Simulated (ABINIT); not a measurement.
Crystal: SiC (Moissanite 3C).

```
CELL_PARAMETERS angstrom
0.00000 2.17900 2.17900
2.17900 0.00000 2.17900
2.17900 2.17900 0.00000
ATOMIC_POSITIONS crystal
Si 0.00000 0.00000 0.00000
C 0.75000 0.75000 0.75000
```

Base run:

| Quantity | Value |
| --- | --- |
| Program | ABINIT 10.8.3 (patched build) |
| Functional | HSE06 |
| Potentials or basis | SG15 NC PBE v1.2 |
| Cutoff | 816 eV |
| k mesh | 8 × 8 × 8 |
| Occupations | fixed |
| Spin | no spin polarisation |

Its results: band gap on the k mesh 2.32 eV, indirect (least direct gap 5.78 eV).

Question: The run is repeated on the same cell with these changes: functional from HSE06 to PBE. What comes out?

Answer: Band gap on the k mesh 1.38 eV, indirect (least direct gap 4.53 eV).

HSE06 gives the wider gap, since exact exchange removes part of the self-interaction.

Caveats: Libxc's HSE differs a little from that of other programs (some runs).

A k mesh can miss the band edges.

Wall times with 2 atoms in the input: PBE single point, 1.3 s; HSE06 single point, 14 min. They ran on 8 MPI ranks of Arm Neoverse V2. Launch command: `mpirun --bind-to none -np 8 abinit run.abi > log 2>&1`. This isn't a like-for-like benchmark. The hosts were shared with other jobs.
